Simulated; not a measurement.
## KMnF3: a scan of SCF settings

We look at KMnF3: a measured crystal structure (space group Pm-3m), with 5 atoms per cell. Source: COD entry 2102562, which need not be the ambient phase.

```
F K Mn
1.0
     4.18930    0.00000    0.00000
     0.00000    4.18930    0.00000
     0.00000    0.00000    4.18930
F K Mn
3 1 1
Cartesian
  2.0947 0.0000 0.0000
  0.0000 2.0947 0.0000
  0.0000 0.0000 2.0947
  2.0947 2.0947 2.0947
  0.0000 0.0000 0.0000
```

Site labels below count the atoms in this order, from 1.

Method: DFT, PBEsol+U, PAW, plane waves, scalar-relativistic.

```
Hubbard term (Dudarev form) : U − J = 4.3 eV on Mn d, on Löwdin-orthonormalised all-electron atomic orbitals
Plane-wave cutoff           : 420 eV
k-point mesh                : 5×5×5 (Γ-centred)
Occupations                 : Fermi–Dirac smearing, 0.1 eV
Valence electrons           : 45
Spin                        : collinear, starting moments Mn5 4.50 μB
```

Moments by site are taken inside atomic spheres; the rest lies between them.

The starting density is a sum of atomic densities. β is the mixing step of the charge; the magnetisation has a step of its own, which the program sets unless it is named.

A static U favours moments and orbital order; the result depends on U and need not be the measured state. With one magnetic atom in the cell its copies can only be parallel; orders in a larger cell may lie lower. Only one magnetic start was run, with no search, so the state need not be the lowest.

Command:
```sh
dft run input.yaml --threads 2 --pin off --max-ram 5120MiB --backend cpu --events-out ev --progress --plain --runs-dir out
```

Machine: 2 threads of Arm Neoverse V2 (shared host).

Each row changes the named settings. The search for lower states is off throughout, and rows that name a mixer don't switch to direct minimisation unless they say so. “A, then B” is a new run with the settings A changed by B. Counts include iterations that the program adds to test a close or to solve more bands, and some failed runs stop two short of their limit.

| settings | iteration limit | outcome | wall time (s) | result against the default run |
| --- | --- | --- | --- | --- |
| default SCF settings | default | converged in 10 iterations | 2.3 | reference |
| Methfessel–Paxton smearing, width 0.5 eV | 50 | converged in 10 iterations | 2.4 | free energy unchanged, zero-width estimate unchanged |
| direct minimisation | 150 | converged in 10 iterations | 5.4 | the same free energy |
| Anderson, β 0.5, history 8, no preconditioner | 50 | converged in 14 iterations | 2.9 | the same free energy |
| density-residual threshold 1e-4 eV | default | converged in 9 iterations | 2.2 | the same free energy, the program's other tests kept it going past the loose threshold |
| MSR1 mixing, preconditioner LDOS | 50 | converged in 13 iterations | 2.6 | the same free energy |
| Broyden, β 0.5, history 8, no preconditioner | 50 | converged in 14 iterations | 3 | the same free energy |
| tetrahedron occupations | 50 | converged in 12 iterations | 2.8 | free energy unchanged, zero-width estimate unchanged |
| one k-point (Gamma), no switch to direct minimisation | 50 | converged in 12 iterations | 1.2 | free energy shifted by +404 meV/atom, pressure 7.5 GPa against 1.0, moments Mn5 4.26 μB against Mn5 4.21 |
| Anderson, β 0.02, history 8, no preconditioner | 50 | converged in 23 iterations | 3.3 | the same free energy |
| Anderson, β 1.0, history 4, no preconditioner | 50 | converged in 26 iterations | 4.8 | the same free energy |

With the default settings (MSR1 mixing, preconditioner Resta) the run converges, spin-polarised, site moments Mn5 4.21 μB, total 5.00 μB per cell, a gap of 2.79 eV on the k-mesh. At the default threshold and band count the same state takes 10 iterations at best (“default SCF settings”) and 26 at worst (“Anderson, β 1.0, history 4, no preconditioner”). All runs converged.
